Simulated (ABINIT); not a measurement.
B2W:

```
W B
1.0
     3.02000    0.00000    0.00000
    -1.51000    2.61540    0.00000
     0.00000    0.00000    3.05000
W B
1 2
Direct
  0.00000 0.00000 0.00000
  0.66667 0.33333 0.50000
  0.33333 0.66667 0.50000
```

Base run:

```yaml
Program: ABINIT 10.8.3 (patched build)
Functional: PBE
Potentials_or_basis: PseudoDojo NC SR PBE v0.4.1 standard
Cutoff: 816 eV
k_mesh: 8 × 8 × 7
Occupations: fermi-dirac, width 0.05 eV
Spin: no spin polarisation
```

Its results: band gap on the k mesh none (metal or under the smearing width); pressure 36.9 GPa.

Question: The run is repeated on the same cell with these changes: potentials or basis from PseudoDojo NC SR PBE v0.4.1 standard to JTH PAW PBE v2.0; cutoff from 816 eV to 435 eV. What comes out?

Answer: Band gap on the k mesh none (metal or under the smearing width); pressure 37.8 GPa.

Caveats: the pressure on the cell as given is tens of GPa; the atomic spheres overlap (some runs).

Of two timed runs behind this (PBE single point; inputs of 3 atoms), the shorter took 11 s of wall time and the longer 17 s, on 1 to 4 threads or MPI ranks of Arm Neoverse V2 or Intel Xeon at 2.5 GHz (Skylake/Cascade Lake). The hosts were shared with other jobs.
